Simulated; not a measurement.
A sublattice moved along a line in K2Pt

Computed with DFT r2SCAN, scalar-relativistic, plane waves, PAW. Cutoff 500 eV, Γ-centred 6×6×6 k-points, Gaussian smearing of 0.05 eV. Spin–orbit coupling is left out, which matters for the heavy elements here. No spin polarisation. Energies are free energies at this smearing, counted from the undisturbed cell; pressure is positive in compression.

The starting cell (relaxed at this level; it needn't be the usual structure):

```
K Pt
1.0
     0.00000    3.77386    3.77386
     3.77386    0.00000    3.77386
     3.77386    3.77386    0.00000
K Pt
2 1
Cartesian
  5.6608 5.6608 5.6608
  1.8869 1.8869 1.8869
  0.0000 0.0000 0.0000
```

Every K atom is moved by x along the Cartesian unit vector (0.577, 0.577, 0.577); the cell and all other atoms stay fixed.

```tsv
x (Å)	ΔE (meV/cell)	force along x on the moved atoms (eV/Å)	gap on the mesh (eV)
-0.5000	257.6	1.15	1.66
-0.2500	59.1	0.49	1.60
0.0000	0.0	0.00	1.57
0.3750	137.9	-0.78	1.63
```

Run times: 4 of the runs behind this (r2SCAN single point; inputs of 3 atoms) took 5.1 to 14 s of wall time each, on one thread (processor not recorded). The program was a development build.
